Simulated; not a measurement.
**From the elastic tensor of AlGaN₂ at 7 GPa (stress–strain coefficients) to moduli and sound speeds**

These are results of DFT LDA, scalar-relativistic, plane waves, PAW, not measurements. Plane waves to 420 eV; Γ-centred k mesh 12×12×6; fixed occupations. No spin polarisation.

It takes space group P3m1 (No. 156, trigonal). The conventional cell has a = 3.087 Å, b = 3.087 Å, c = 4.998 Å, α = 90.00°, β = 90.00°, γ = 120.00°. Al (site symmetry 3m) is surrounded by 4 N at 1.86 to 1.87 Å. Ga (site symmetry 3m) has 4 N at 1.90 to 1.92 Å as nearest neighbours. N (site symmetry 3m) has 3 Al at 1.87 Å and 1 Ga at 1.92 Å as nearest neighbours. N (site symmetry 3m) is surrounded by 1 Al at 1.86 Å and 3 Ga at 1.90 Å.

Other phases may be more stable at this pressure.

Relaxed-ion constants (GPa, on the Cartesian axes of the calculation):
```
410.6 170.6 131.1   2.8   0.0   0.0
170.6 410.6 131.1  -2.8   0.0   0.0
131.2 131.2 432.0   0.0   0.0   0.0
  2.9  -2.9   0.0 101.5   0.0   0.0
  0.0   0.0   0.0   0.0 101.5   2.9
  0.0   0.0   0.0   0.0   2.8 120.0
```

Density 5.021 g/cm³; 4 atoms in 41.25 Å³.

The values that follow are for a polycrystal of randomly turned grains, by Hill's mean where one number stands.

With S = C⁻¹: B_V = (C11+C22+C33+2(C12+C13+C23))/9, G_V = (C11+C22+C33−C12−C13−C23+3(C44+C55+C66))/15, 1/B_R = S11+S22+S33+2(S12+S13+S23), 15/G_R = 4(S11+S22+S33−S12−S13−S23)+3(S44+S55+S66); Hill is their mean. Then v_l = √((B+4G/3)/ρ), v_t = √(G/ρ), v_m = [(2/v_t³+1/v_l³)/3]^(−1/3) and Θ = (ħ/k_B)·v_m·(6π²n/V)^(1/3) for n atoms in the volume V; E = 9BG/(3B+G), ν = (3B−2G)/(2(3B+G)) and A^U = 5G_V/G_R + B_V/B_R − 6.

```
Bulk modulus, Voigt / Reuss / Hill          : 235.4 / 235.4 / 235.4 GPa
Shear modulus, Voigt / Reuss / Hill         : 119.3 / 116.5 / 117.9 GPa
Young's modulus                             : 303 GPa
Poisson ratio                               : 0.285
Pugh ratio B/G                              : 2.00
Universal anisotropy index                  : 0.12
Longitudinal and transverse sound speeds    : 8843 and 4845 m/s
Debye temperature from the mean sound speed : 739 K
```

Whether AlGaN2 exists in this form wasn't checked.

Cost: 1 run of about 4.5 core-minutes, on Intel Xeon 6975P-C (Granite Rapids) (shared hosts).

The elastic response is stiff and only mildly anisotropic, as expected of a tetrahedral network of strong, partly ionic sp³ bonds. Compression along c meets slightly more resistance than compression in the basal plane (432.0 against 410.6 GPa), since one bond of each tetrahedron points along that axis. The softest shear, at 101.5 GPa, tilts the c axis against the basal layers, a distortion taken up largely by bond bending rather than stretching.

The small C14 is the elastic signature of cation order. In wurtzite, successive layers make opposite contributions that cancel by symmetry; alternating Al and Ga layers lift this cancellation, but only weakly, probably because the two group 13 cations bond to nitrogen so similarly. The tensor is positive definite, so the cell resists every small homogeneous strain, which says nothing about phonons at finite wavevector. Nor does a Pugh ratio of 2.00 establish ductility: that criterion was drawn from metals, whereas plasticity in tetrahedral nitrides is limited by dislocation motion through directional bonds.
